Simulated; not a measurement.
The system is NaLuO2.

```
Lu Na O
1.0
     1.64701    0.95090    5.45060
    -1.64701    0.95090    5.45060
     0.00000   -1.90181    5.45060
Lu Na O
1 1 2
Direct
  0.50000 0.50000 0.50000
  0.00000 0.00000 0.00000
  0.76372 0.76372 0.76372
  0.23628 0.23628 0.23628
```

The cell comes from a database or a generator and needn't be the stable form of this composition.

```yaml
Program: an electronic-structure code
Task: single point
Functional: PBE
Potentials_or_basis: built-in PAW
Cutoff: "420 eV (not typed: the program's choice for these potentials)"
k_mesh: 9 × 9 × 9
Occupations: fermi-dirac, width 0.05 eV
Spin: no spin polarisation
```

On this cell: pressure 7.3 GPa; largest force 0.515 eV/Å; band gap on the k mesh 3.81 eV, direct.

The same run follows on a disturbed copy (atoms moved at random, drawn with an rms of 0.05 Å):

```xyz
4
Lattice="1.6470 0.9509 5.4506 -1.6470 0.9509 5.4506 0.0000 -1.9018 5.4506" Properties=species:S:1:pos:R:3 pbc="T T T"
Lu   -0.0070   -0.0555    8.1566
Na   -0.0480    0.0285   -0.0073
O    -0.0081   -0.0118   12.5072
O     0.0067   -0.0191    3.8570
```

Problem. What changes?

Solution. The energy moves by +7.9 meV/atom; pressure 8.2 GPa; largest force 0.914 eV/Å; band gap on the k mesh 3.75 eV, direct.

Forces in eV/Å, atoms in the order of the input:
```
Lu   0.013  0.332  0.424
Na   0.071 -0.088 -0.077
O    0.025 -0.169 -0.898
O   -0.109 -0.075  0.552
```

Stress tensor (GPa, compression positive):
```
 8.63 -0.17 -0.40
-0.17  8.26  0.27
-0.40  0.27  7.59
```

Caveats: odd divisions of the mesh miss points on the zone boundary, where band edges often lie, so the gap on the mesh can be too wide; spin-orbit coupling is left out, which moves the levels of the heavy elements.

A k mesh can miss the band edges.

Run times: of two timed runs behind this (PBE single point; inputs of 4 atoms), the shorter needed 4 s of wall time and the longer 31 s, on 2 threads of Arm Neoverse V1. Launch command: `dft run input.yaml --threads 2 --pin off --max-ram 5120MiB --backend cpu --events-out ev --progress --plain --runs-dir out`. The hosts were shared with other jobs. The program was a development build.
